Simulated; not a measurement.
How far is PAW off for AlIr?

```
Al Ir
1.0
     2.99455    0.00000    0.00000
     0.00000    2.99455    0.00000
     0.00000    0.00000    2.99455
Al Ir
1 1
Direct
  0.00000 0.00000 0.00000
  0.50000 0.50000 0.50000
```

Atoms are numbered in the order listed.

Structure from Materials Project entry mp-1885 (possibly hypothetical), not relaxed further.

No spin–orbit coupling, which matters for the heavy atoms here.

Levels of theory: DFT, PBE, PAW with the program's default frozen-core files, scalar-relativistic; DFT, PBE, all-electron LAPW, scalar-relativistic.

For PAW: a Γ-centred 14×14×14 k mesh, Fermi–Dirac smearing of 0.05 eV, cutoff 420 eV, no spin polarisation. LAPW targets a basis error of 0.5 meV/atom. The runs share mesh, smearing and spin set-up. Plane-wave (PAW) pressures include the program's estimate of the Pulay term.

Stress and pressure are positive in compression.

Levels count from the Fermi level.

PAW results:

| quantity | PAW |
| --- | --- |
| pressure (GPa) | 5.09 |
| highest filled level at M (eV) | -0.290 |
| lowest empty level at M (eV) | 2.201 |
| highest filled level at Γ (eV) | -1.847 |
| lowest empty level at Γ (eV) | 4.181 |
| highest filled level at R (eV) | -0.181 |
| lowest empty level at R (eV) | 0.944 |

**Question.** What does all-electron LAPW give for the same quantities?

**Answer.** 
| quantity | LAPW |
| --- | --- |
| pressure (GPa) | 5.06 |
| highest filled level at M (eV) | -0.289 |
| lowest empty level at M (eV) | 2.207 |
| highest filled level at Γ (eV) | -1.846 |
| lowest empty level at Γ (eV) | 4.176 |
| highest filled level at R (eV) | -0.180 |
| lowest empty level at R (eV) | 0.939 |

Cost: of two timed runs behind this (inputs of 2 atoms), the shorter took 13 s of wall time and the longer 24 s, on one thread of Intel Xeon Platinum 8581C (Emerald Rapids). Launch command: `dft run input.yaml --threads 1 --pin off --max-ram 2048MiB --backend cpu --events-out ev --progress --plain --runs-dir out`. The hosts were shared with other jobs. The program was a development build.
